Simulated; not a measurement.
Which YAML input does this script hand to the engine? (unnamed code's Python interface)

`lapw.py`:
```python
"""ZrN with all its electrons on LAPW."""

import logging
import sys

import dft as az
from pymatgen.core import Lattice, Structure
from pymatgen.io.ase import AseAtomsAdaptor

logging.basicConfig(stream=sys.stdout, format="[%(levelname)s] %(message)s")
log = logging.getLogger("dft_job")
log.setLevel(logging.INFO)


def main() -> None:
    pmg_structure = Structure(
        Lattice([(3.187246, 0.0, 0.0), (-1.593623, 2.760236, 0.0), (0.0, 0.0, 5.490171)]),
        ["Zr", "Zr", "N", "N"],
        [
            (1 / 3, 2 / 3, 0.25),
            (2 / 3, 1 / 3, 0.75),
            (0.0, 0.0, 0.0),
            (0.0, 0.0, 0.5),
        ],
    )
    zrn = az.Crystal.from_ase(AseAtomsAdaptor.get_atoms(pmg_structure))

    setup = (
        zrn.calculation()
        .kpoints(8, 8, 4)
        .occupations("gaussian")
        .functional(az.Functional.PBESOL)
        .pseudopotentials("all_electron", lapw=True)
    )
    try:
        out = setup.run(threads=1, backend="cpu")
    except az.NonConvergedError as error:
        sys.exit(f"no convergence: {error}")
    except az.RefusalError as error:
        sys.exit(f"input refused: {error}")
    report = out.report

    log.info(f"free energy      {report['free_energy_ev']:.5f} eV")
    log.info(f"per atom         {report['free_energy_ev'] / len(out.lattice.sites):.5f} eV")
    log.info(f"SCF iterations   {report['n_iterations']}  (converged: {report['converged']})")

    print(len(report["kpoints_frac"]), "irreducible k-points (fractions, weight)")
    for k, weight in list(zip(report["kpoints_frac"], report["kweights"]))[:20]:
        print("  {:8.4f} {:8.4f} {:8.4f}".format(*k), f"{weight:10.6f}")

    errors = report["lapw_basis_errors"]
    log.info(f"estimated basis error {1000 * errors['total_ev_per_atom']:.3f} meV/atom, target {1000 * errors['basis_error_target_ev_per_atom']:.3f}")
    for sphere in errors["spheres"]:
        log.info(f"  {sphere['species']:2s} muffin-tin radius {sphere['muffin_tin_radius_ang']:.3f} A, core shells {sphere['core_shells']}")


if __name__ == "__main__":
    main()
```

Output of `python lapw.py`:
```text
[INFO] free energy      -198720.58031 eV
[INFO] per atom         -49680.14508 eV
[INFO] SCF iterations   10  (converged: True)
30 irreducible k-points (fractions, weight)
    0.0000   0.0000   0.0000   0.003906
    0.0000   0.0000   0.2500   0.007812
    0.0000   0.0000  -0.5000   0.003906
    0.0000   0.1250   0.0000   0.023438
    0.0000   0.1250   0.2500   0.046875
    0.0000   0.1250  -0.5000   0.023438
    0.0000   0.2500   0.0000   0.023438
    0.0000   0.2500   0.2500   0.046875
    0.0000   0.2500  -0.5000   0.023438
    0.0000   0.3750   0.0000   0.023438
    0.0000   0.3750   0.2500   0.046875
    0.0000   0.3750  -0.5000   0.023438
    0.0000  -0.5000   0.0000   0.011719
    0.0000  -0.5000   0.2500   0.023438
    0.0000  -0.5000  -0.5000   0.011719
    0.1250   0.1250   0.0000   0.023438
    0.1250   0.1250   0.2500   0.046875
    0.1250   0.1250  -0.5000   0.023438
    0.1250   0.2500   0.0000   0.046875
    0.1250   0.2500   0.2500   0.093750
[INFO] estimated basis error 0.089 meV/atom, target 0.250
[INFO]   N  muffin-tin radius 1.061 A, core shells 0
[INFO]   Zr muffin-tin radius 1.235 A, core shells 3
```

`input.yaml`:
```yaml
crystal:
  lattice:
    - [3.187246, 0.0, 0.0]
    - [-1.593623, 2.760236, 0.0]
    - [0.0, 0.0, 5.490171]
  atoms:
    - { symbol: Zr, position: [0.3333333333333, 0.6666666666667, 0.25] }
    - { symbol: Zr, position: [0.6666666666667, 0.3333333333333, 0.75] }
    - { symbol: "N", position: [0.0, 0.0, 0.0] }
    - { symbol: "N", position: [0.0, 0.0, 0.5] }
kpoints:
  mp_grid: { grid: [8, 8, 4] }
hamiltonian:
  xc: pbesol
  pseudopotentials: { kind: all_electron, lapw: {} }
scf:
  occupations: { method: gaussian }
```

On the command line:
```console
$ dft run input.yaml --threads 1 --pin off --max-ram 3072MiB --backend cpu --events-out ev --progress --plain --runs-dir out
LAPW: plane waves up to 9.257 Å⁻¹, error target 2.5e-4 eV per atom; small_component_spin mean_spin; N in spheres of 1.061 Å, 7 of its electrons in bands, Dirac shells []; Zr in spheres of 1.235 Å, 30 of its electrons in bands, Dirac shells [] (how accurate: hamiltonian.pseudopotentials.lapw.basis_error, Limitations)
Engine: dft, aarch64-unknown-linux-gnu
Pseudopotentials: kind: all_electron
Pseudopotential: Zr, LAPW, valence charge 30, lapw/all_electron/scalar/gaussian/Zr, Koelling and Harmon's equation, gaussian nucleus
Pseudopotential: N, LAPW, valence charge 7, lapw/all_electron/scalar/gaussian/N, Koelling and Harmon's equation, gaussian nucleus
Functional definition: PBEsol
  exchange = pbesol_x
  correlation = pbesol_c
Crystal: 4 atoms, lattice volume = 48.300 Å³
Basis set: ecut = 326.5199181926483 eV, 665 PW (Γ), exchange–correlation at level 2
Bands: 45, of which v1, the nominal top of the filled ones, is band 37 counted from 1 (36 counted from 0)
Symmetry: 24 space group operations
Space group: P63/mmc (ITA 194), of the structure as read, at distance tolerance 3.6e-5 Å
k-points: 30 of 256
Non-local potential: Zr, projectors of the file, none
Non-local potential: N, projectors of the file, none
Initial density: superposition of atomic densities (chi_scale 0.1, normalization cell, long waves kept (reshape's long-wave potential 0.00 eV rms))
Initial wavefunctions: plane waves of lowest kinetic energy (no species holds an atomic orbital)
Functional: x = pbesol(κ = 0.804, μ = 0.12345679012345678), c = pbesol(β = 0.046)
iter 1 solved again at ethr=1.12e-2 eV; its pass at ethr=1.00e-1 eV (dr2=8.30e0 eV) is discarded
SCF iter   1: F=—  HF=-198724.405019 eV  |F-HF|=—  |Δ(HF+E_count)|=         —  Δρ=1.12e-1  dr2=8.30e0  ethr=1.12e-2  ⟨swp⟩=2.0  Hψ=8911  notcnv=0
preconditioner: auto → Kerker (q_TF=auto, 2.929 Å⁻¹)  [metal: Δε(μ)=0.085 eV  Ē_g=18.977 eV  σ=0.100 eV  W_gap=0.42  n_scr=22 (ndim 8)  ℏωp=29.3 eV  f_vac=0.000  D(μ)=2.19/eV (n_scr^D=22)]
iter 2 solved again at ethr=1.91e-4 eV; its pass at ethr=1.12e-2 eV (dr2=1.41e-1 eV) is discarded
SCF iter   2: F=—  HF=-198720.857437 eV  |F-HF|=—  |Δ(HF+E_count)|=    3.55e0  Δρ=1.84e-2  dr2=1.41e-1  ethr=1.91e-4  ⟨swp⟩=2.0  Hψ=6615  notcnv=0
SCF iter   3: F=—  HF=-198720.712318 eV  |F-HF|=—  |Δ(HF+E_count)|=   1.45e-1  Δρ=3.03e-2  dr2=7.01e-1  ethr=1.90e-4  ⟨swp⟩=3.0  Hψ=4522  notcnv=0
SCF iter   4: F=—  HF=-198720.598238 eV  |F-HF|=—  |Δ(HF+E_count)|=         —  Δρ=6.49e-3  dr2=9.69e-3  ethr=1.90e-4  ⟨swp⟩=3.0  Hψ=4504  notcnv=0
the basis was enlarged: its passes take 665.1 KiB over the memory plan, 1 of 1 planned eigensolver slots
SCF iter   5: F=—  HF=-198720.582042 eV  |F-HF|=—  |Δ(HF+E_count)|=   1.62e-2  Δρ=2.09e-3  dr2=3.21e-3  ethr=1.31e-5  ⟨swp⟩=3.0  Hψ=4290  notcnv=0
SCF iter   6: F=—  HF=-198720.580705 eV  |F-HF|=—  |Δ(HF+E_count)|=   1.34e-3  Δρ=1.31e-3  dr2=1.42e-3  ethr=4.33e-6  ⟨swp⟩=2.0  Hψ=4114  notcnv=0
SCF iter   7: F=—  HF=-198720.580316 eV  |F-HF|=—  |Δ(HF+E_count)|=   3.89e-4  Δρ=2.33e-4  dr2=2.56e-5  ethr=1.92e-6  ⟨swp⟩=2.0  Hψ=4114  notcnv=0
SCF iter   8: F=—  HF=-198720.580310 eV  |F-HF|=—  |Δ(HF+E_count)|=   5.89e-6  Δρ=4.42e-5  dr2=9.43e-7  ethr=3.46e-8  ⟨swp⟩=2.0  Hψ=4114  notcnv=0
SCF iter   9: F=—  HF=-198720.580310 eV  |F-HF|=—  |Δ(HF+E_count)|=   1.90e-7  Δρ=1.39e-5  dr2=9.91e-8  ethr=1.27e-9  ⟨swp⟩=2.5  Hψ=4137  notcnv=0
SCF iter  10: F=-198720.580310 eV  HF=-198720.580310 eV  |F-HF|=2.79e-9  |Δ(HF+E_count)|=   3.72e-8  Δρ=2.63e-6  dr2=3.01e-9  ethr=1.34e-10  ⟨swp⟩=2.0  Hψ=4114  notcnv=0
SCF 1 converged in 10 iterations: F = -198720.580310 eV  dr2 = 3.01e-9
SCF converged after 10 iterations
Free energy (F): -198720.580310 eV
Harris-Foulkes:  -198720.580310 eV  (|F-HF|=2.79e-9)
Internal energy: -198720.565613 eV  (E = F + TS)
E sigma→0 (E₀):  -198720.572961 eV
Entropy (-TS):   -0.014697 eV (-3.674 meV/atom)
Fermi energy:    18.741769 eV
--- Per-component energies (eV) ---
  E_band       = -9456.969459
  E_kinetic    = 205129.818348
  E_xc         = -6476.822645
  E_electrostatic = -397373.561315  (all electrons and nuclei)
  E_smearing   = -0.014697  (= −TS)
  E_closure    = 0.000000  (closes the sum)
  E_atoms      = -198680.152483  (free atoms, spherical and without spin; not in F)
  Σ components = -198720.580310   (vs F -198720.580310, Δ=0.00e0)
  Basis errors (estimates in eV, not in F): energy 8.9e-5 per atom: plane waves 8.0e-5 (4.4e-5 summed), levels above the bands 0.0e0, relativity 9.2e-9, radial functions 9.1e-6, core shells 1.6e-12; eigenvalues (radial functions only) 4.2e-7; not estimated: angular momenta, meshes, grids; target (lapw.basis_error) 2.5e-4; muffin-tin radii N 1.061 Å, Zr 1.235 Å
```

Notes:
- All-electron totals depend on functional, relativistic treatment and basis; only differences at equal settings carry meaning.
- No spin polarisation was allowed.
- The mesh is modest for a metal, so energies can be off by several to tens of meV an atom and pressures by half a GPa or more; differences at equal mesh fare better.
- This cell is a computed structure, which may not be the phase found in nature.
- Hardware and time: 22 s on 1 thread of Arm Neoverse V2, with other jobs on the host, peak memory 0.54 GiB.

(Lines on the test bed's own set-up are left out of the output.)
